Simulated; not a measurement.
**BaMn2Sb2: the effect of fixed moment**

BaMn2Sb2:

```
Ba Sb Mn
1.0
    -2.26515    2.26515    6.47191
     2.26515   -2.26515    6.47191
     2.26515    2.26515   -6.47191
Ba Sb Mn
1 2 2
Cartesian
  0.0000 0.0000 0.0000
  0.0000 0.0000 4.7085
  0.0000 0.0000 8.2353
  2.2652 0.0000 3.2360
  0.0000 2.2652 3.2360
```

The cell is a database's computed one.

Alike in all runs:

| Item | Value |
| --- | --- |
| Program | unnamed code |
| Task | single point |
| Functional | PBE |
| Potentials or basis | built-in PAW |
| Cutoff | 420 eV (not typed: the program's choice for these potentials) |
| k mesh | 7 × 7 × 7 |
| Occupations | fermi-dirac, width 0.05 eV |

Task: One run gave: energy over the lowest run 157.0 meV/atom; pressure -5.8 GPa; largest force 0.71 eV/Å. Which fixed moment did it use?
A. 16
B. 10
C. 0
D. 12
E. 4

Result: E.

```tsv
fixed moment	spin	starting moments	energy over the lowest run (meV/atom)	pressure (GPa)	largest force (eV/Å)
0	collinear spin, program default start	-	386.1	-8.5	1.60
2	collinear spin, ferromagnetic start	[0.0, 0.0, 0.0, 1.0, 1.0] μB	286.2	-7.7	1.35
4	collinear spin, ferromagnetic start	[0.0, 0.0, 0.0, 2.0, 2.0] μB	157.0	-5.8	0.71
6	collinear spin, ferromagnetic start	[0.0, 0.0, 0.0, 3.0, 3.0] μB	45.2	-2.6	0.43
8	collinear spin, ferromagnetic start	[0.0, 0.0, 0.0, 4.0, 4.0] μB	0.0	0.8	0.13
10	collinear spin, ferromagnetic start	[0.0, 0.0, 0.0, 5.0, 5.0] μB	157.6	5.2	0.81
12	collinear spin, ferromagnetic start	[0.0, 0.0, 0.0, 6.0, 6.0] μB	775.9	9.6	1.72
16	collinear spin, ferromagnetic start	[0.0, 0.0, 0.0, 8.0, 8.0] μB	2598.4	20.1	3.36
```

Caveats: the total moment is fixed, so each spin has its own Fermi level; the thresholds are loose for stress; forces of over 1 eV/Å show positions far from the minimum, so gaps and moduli don't describe the material at rest (some runs).

Cost: 8 timed runs behind this (PBE single point; inputs of 5 atoms) took 8.3 to 34 s of wall time each (median 22 s), on 2 threads of Arm Neoverse V2. Launch command: `dft run input.yaml --threads 2 --pin off --max-ram 5632MiB --backend cpu --events-out ev --progress --plain --runs-dir out`. The hosts were shared, and the program was a development build.
